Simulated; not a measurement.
Crystal: BW.

```xyz
4
Lattice="1.5809 -4.2411 0.0000 1.5809 4.2411 0.0000 0.0000 0.0000 3.0951" Properties=species:S:1:pos:R:3 pbc="T T T"
W     1.5809    3.0145    0.7738
W     1.5809   -3.0145    2.3213
B     1.5809    0.5176    0.7738
B     1.5809   -0.5176    2.3213
```

The cell comes from a database or a generator and needn't be the stable form of this composition.

```yaml
Program: an electronic-structure code
Task: single point
Functional: PBE
Potentials_or_basis: all-electron LAPW, scalar-relativistic
Cutoff: 274 eV (chosen from the basis error)
Basis_error_allowed: 0.001 eV/atom
k_mesh: 9 × 9 × 9
Occupations: fermi-dirac, width 0.05 eV
Spin: no spin polarisation
```

On this cell: pressure 3.9 GPa; largest force 0.027 eV/Å; band gap on the k mesh none (metal or under the smearing width).

The same run follows on a disturbed copy (atoms moved at random, drawn with an rms of 0.05 Å):

```xyz
4
Lattice="1.5809 -4.2411 0.0000 1.5809 4.2411 0.0000 0.0000 0.0000 3.0951" Properties=species:S:1:pos:R:3 pbc="T T T"
W     1.5908    2.9973    0.7898
W     1.5535   -3.0682    2.3083
B     1.5791    0.4827    0.7685
B     1.5358   -0.4699    2.2857
```

**Question.** What does the disturbed cell give?

**Answer.** The energy (extrapolated to zero smearing) moves by +21.8 meV/atom; pressure 5.6 GPa; largest force 1.254 eV/Å; band gap on the k mesh none (metal or under the smearing width).

Forces on the atoms (eV/Å):
```
W   -0.552 -0.364 -0.543
W    0.186  1.105  0.198
B   -0.131  0.262 -0.220
B    0.498 -1.003  0.565
```

Stress tensor (GPa, compression positive):
```
 5.47 -0.24  0.43
-0.24  7.72  0.36
 0.43  0.36  3.74
```

The runs don't all hold the same shells in valence.

Run times: of two timed runs behind this (PBE single point; inputs of 4 atoms), the shorter took 59 s of wall time and the longer 7.3 min, on 2 threads of Arm Neoverse V1. Launch command: `dft run input.yaml --threads 2 --pin off --max-ram 6144MiB --backend cpu --events-out ev --progress --plain --runs-dir out`. The hosts were shared, and the program was a development build.
